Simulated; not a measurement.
Sr2BN2Br (R-3m) from a database of computed structures, relaxed with r2SCAN. It is trigonal, R-3m (No. 166); conventional cell a = 4.121 Å, c = 26.591 Å, 21.73 Å³ an atom. Around Sr lie 3 N at 2.52 Å and 3 Br at 3.29 Å; around B lie 2 N at 1.34 Å; around Br lie 6 Sr at 3.29 Å; around N lie 1 B at 1.34 Å and 3 Sr at 2.52 Å.

```cif
data_structure
_symmetry_space_group_name_H-M 'R-3m:H'
_symmetry_Int_Tables_number 166
_cell_length_a 4.1213
_cell_length_b 4.1213
_cell_length_c 26.5913
_cell_angle_alpha 90.000
_cell_angle_beta 90.000
_cell_angle_gamma 120.000
_cell_volume 391.15
loop_
_atom_site_label
_atom_site_type_symbol
_atom_site_symmetry_multiplicity
_atom_site_Wyckoff_symbol
_atom_site_fract_x
_atom_site_fract_y
_atom_site_fract_z
_atom_site_occupancy
Sr1 Sr 6 c 0.00000 0.00000 0.24797 1
B1 B 3 b 0.33333 0.66667 0.16667 1
Br1 Br 3 a 0.00000 0.00000 0.00000 1
N1 N 6 c 0.33333 0.66667 0.11621 1
```

3 runs of the program on this cell differ in the functional (and in the settings that go with it). Levels are in eV from each run's valence top; v1 is the last filled band, c1 the first empty one.

Run A, mean stress 0.0 GPa (compression positive):
```tsv
point	v4	v3	v2	v1	c1	c2
Γ	-2.13	-2.13	-0.49	-0.49	3.54	5.22
T	-2.46	-2.46	-0.37	-0.37	4.26	4.70
H₂	-2.72	-2.58	-0.27	-0.21	5.56	6.01
```

Run B, mean stress -0.2 GPa (compression positive):
```tsv
point	v4	v3	v2	v1	c1	c2
Γ	-2.15	-2.15	-0.49	-0.49	4.46	6.16
T	-2.49	-2.49	-0.37	-0.37	5.20	5.65
H₂	-2.77	-2.63	-0.27	-0.22	6.54	7.00
```

Run C, mean stress +1.1 GPa (compression positive):
```tsv
point	v4	v3	v2	v1	c1	c2
Γ	-1.98	-1.98	-0.48	-0.48	2.46	4.13
T	-2.24	-2.24	-0.36	-0.36	3.19	3.58
H₂	-2.49	-2.25	-0.25	-0.19	4.36	4.77
```

Task: Match the runs to PBE, HSE06, DDH-PBE0.

Result: A is HSE06, B is DDH-PBE0, C is PBE. In order of the gap: PBE 2.46, HSE06 3.54, DDH-PBE0 4.46 eV.

No spin polarisation and no zero-point or thermal motion.

Spin-orbit coupling is left out.

The stress of a hybrid is loosely converged in these runs.

Cost: 6 timed runs behind this (inputs of 6 atoms) needed 5.9 s to 1.8 min of wall time each (median 52 s), on 4 threads of Arm Neoverse V1. Among them: PBE band structure, 5.9 s; PBE relaxation, 9.5 s; r2SCAN relaxation, 26 s; HSE06 single point, 78 s. Launch command: `dft run input.yaml --threads 4 --pin off --max-ram 5529MiB --backend cpu --events-out ev --progress --plain --runs-dir out`. The times give a sense of scale, and aren't a controlled comparison. The hosts were shared, so the times are rough. The program was a development build.
